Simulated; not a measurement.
All numbers below come from DFT PBE, scalar-relativistic, plane waves, PAW. Settings: cutoff 420 eV, Γ-centred meshes spaced at most about 0.3 Å⁻¹, and about 0.25 Å⁻¹ or finer for metals (2π included), Gaussian smearing. No spin polarisation in the final relaxations.

These are static total energies at zero pressure. Lower structures may exist.

Question: Order these relaxed structures of Cd2SeS by energy, lowest first, with the energy over the lowest of them.
A.

```
CELL_PARAMETERS angstrom
2.16450 1.24967 8.30614
-2.16450 1.24967 8.30614
0.00000 -2.49935 8.30614
ATOMIC_POSITIONS crystal
Cd 0.89338 0.89338 0.89338
Cd 0.66124 0.66124 0.66124
Se 0.53484 0.53484 0.53484
S 0.34515 0.34515 0.34515
```

B.

```
CELL_PARAMETERS angstrom
5.17995 0.00000 0.00000
0.00000 5.17995 0.00000
0.00000 0.00000 3.52661
ATOMIC_POSITIONS crystal
Cd 0.50000 0.00000 0.00000
Cd 0.00000 0.50000 0.00000
Se 0.00000 0.00000 0.00000
S 0.50000 0.50000 0.50000
```

C.

```
CELL_PARAMETERS angstrom
4.28750 0.00000 0.00000
-2.14375 3.71309 0.00000
0.00000 0.00000 6.99691
ATOMIC_POSITIONS crystal
Cd 0.00000 0.00000 0.48918
Cd 0.33333 0.66667 0.01047
Se 0.33333 0.66667 0.62635
S 0.00000 0.00000 0.12199
```

D.

```
CELL_PARAMETERS angstrom
2.83177 -4.50154 0.00000
2.83177 4.50154 0.00000
-1.65072 0.00000 3.92101
ATOMIC_POSITIONS crystal
Cd 0.68763 0.31237 0.50000
Cd 0.31237 0.68763 0.50000
Se 0.00000 0.00000 0.50000
S 0.50000 0.50000 0.00000
```

Answer: C (0 meV/atom), A (215 meV/atom), B (518 meV/atom), D (590 meV/atom). Forms: C Se and S ordered on wurtzite sites, P3m1; A R3m; B P4/mmm; D C2/m. Counting S or Se atoms around Cd (for each partner element, those within 1.25 times its shortest distance or 1.15 times the sum of covalent radii, where it is the nearest in units of that sum or under 1.3; a plus sign parts groups by distance over the sum of covalent radii; a slash parts the counts of unlike sites): C has Cd 4; A has Cd 3/3+1; B has Cd 2+4; D has Cd 3+2.

No dispersion correction is applied, so the spacing and binding between layers, chains or molecules are poorly described (R3m), and this can change margins and order among such cells. The P3m1 cell at 27.8 Å³/atom was relaxed from a Materials Project cell. With atoms moved at random, P3m1 came back. Other cells relaxed within their symmetry can be saddle points. Some types were kept out of the candidates beforehand, so the set may lack a known form.

Timing: 4 of the runs behind this (PBE cell relaxation; inputs of 4 atoms) took 16 s to 4.4 min of wall time each, on one thread of Intel Xeon 6975P-C (Granite Rapids). Launch command: `dft run input.yaml --threads 1 --pin off --max-ram 2560MiB --backend cpu --events-out ev --progress --plain --runs-dir out`. The hosts were shared, so the times are rough. The program was a development build.
